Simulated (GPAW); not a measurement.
Crystal: TiSe2.

```xyz
3
Lattice="3.5360 0.0000 0.0000 -1.7680 3.0623 0.0000 0.0000 0.0000 6.0040" Properties=species:S:1:pos:R:3 pbc="T T T"
Se    1.7680    1.0208    4.4718
Se    0.0000    2.0415    1.5322
Ti    0.0000    0.0000    0.0000
```

* Program: GPAW 26.7.0
* Task: relaxation of cell and atoms
* Functional: BLYP
* Dispersion: D3(BJ)
* Potentials or basis: PAW data sets generated in the run's folder for this functional
* Cutoff: 600 eV
* Basis: pw
* k mesh: 6 × 6 × 3
* Occupations: fermi-dirac, width 0.05 eV
* Spin: no spin polarisation

At the start: pressure -1.4 GPa; volume 21.67 Å³/atom.

Question: How do energy, volume and symmetry change on relaxing?

Answer: Over 10 steps the energy falls by 10.6 meV/atom and the volume is 20.42 Å³/atom (-5.8 %); space group P-3m1 (No. 164, to 0.05 Å).

The path:
```
step  energy change (eV)  largest force (eV/Å)  pressure (GPa)  volume (Å³)
   1              0.0000                0.2557           -1.37        65.01
   2             -0.0031                0.2363           -1.34        64.84
   3             -0.0246                0.0948           -0.35        61.81
   4             -0.0261                0.0448           -0.31        61.95
   5             -0.0281                0.0529            0.03        61.88
   6             -0.0293                0.1106            0.42        61.55
   7             -0.0299                0.1128            0.65        61.20
   8             -0.0304                0.0751            0.60        61.03
   9             -0.0312                0.0217            0.30        61.09
  10             -0.0317                0.0019            0.05        61.26
```

Final structure:
```
Se Ti
1.0
     3.49968    0.00000    0.00000
    -1.74984    3.03081    0.00000
     0.00000    0.00000    5.77555
Se Ti
2 1
Direct
  0.66667 0.33333 0.73206
  0.33333 0.66667 0.26794
  0.00000 0.00000 0.00000
```

Caveat: the real-space grid changes only in steps as the cell moves.

Time and hardware: the BLYP+D3(BJ) cell relaxation behind this (3 atoms in its input) took 94 s on one thread of Arm Neoverse V2. The host was shared with other jobs, which can slow a run.
